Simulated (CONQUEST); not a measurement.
The system is KMnF3.

```xyz
5
Lattice="4.1893 0.0000 0.0000 0.0000 4.1893 0.0000 0.0000 0.0000 4.1893" Properties=species:S:1:pos:R:3 pbc="T T T"
Mn    0.0000    0.0000    0.0000
K     2.0947    2.0947    2.0947
F     2.0947    0.0000    0.0000
F     0.0000    2.0947    0.0000
F     0.0000    0.0000    2.0947
```

```yaml
Program: CONQUEST 1.3
Task: single point
Functional: PBEsol
Potentials_or_basis: PseudoDojo NC PBEsol, DZP, grid cutoff 150 Ha
k_mesh: 6 × 6 × 6
Occupations: fermi-dirac, width 0.05 eV
Spin: collinear spin, ferromagnetic start
Starting_moments: "[4.0, 0.0, 0.0, 0.0, 0.0] μB"
```

On this cell: pressure -0.5 GPa; largest force zero by symmetry; net moment 5.00 μB per cell; site moments Mn +4.89; K -0.03; F +0.05 μB; band gap on the k mesh 1.26 eV, indirect (least direct gap 2.08 eV).

The same run follows on a disturbed copy (atoms moved at random, drawn with an rms of 0.05 Å):

```
Mn K F
1.0
     4.18930    0.00000    0.00000
     0.00000    4.18930    0.00000
     0.00000    0.00000    4.18930
Mn K F
1 1 3
Direct
  0.00703 0.99593 0.99770
  0.50639 0.49799 0.49881
  0.50477 0.00010 0.00369
  0.00030 0.50142 0.00960
  0.99898 0.99289 0.50655
```

Question: What changes?

Answer: The energy moves by +1.6 meV/atom; pressure -0.4 GPa; largest force 0.272 eV/Å; net moment 5.00 μB per cell; site moments Mn +4.89; K -0.03; F +0.05 μB; band gap on the k mesh 1.26 eV, indirect (least direct gap 2.08 eV).

Forces in eV/Å, atoms in the order of the input:
```
Mn  -0.054  0.140  0.227
K    0.009 -0.002 -0.005
F   -0.005  0.017  0.007
F    0.024 -0.201 -0.005
F    0.028  0.037 -0.226
```

Caveats: moments can come out somewhat high in this basis; the basis of atomic orbitals isn't converged, which shifts pressures, moduli and gaps; a cell with one magnetic atom can't hold antiferromagnetic order, which such compounds often take.

A k mesh can miss the band edges.

Two timed runs behind this (PBEsol single point) took 18 min of wall time each, on one thread of Intel Xeon Platinum 8259CL (Skylake/Cascade Lake). Launch command: `OMP_NUM_THREADS=1 Conquest`. The hosts were shared with other jobs.
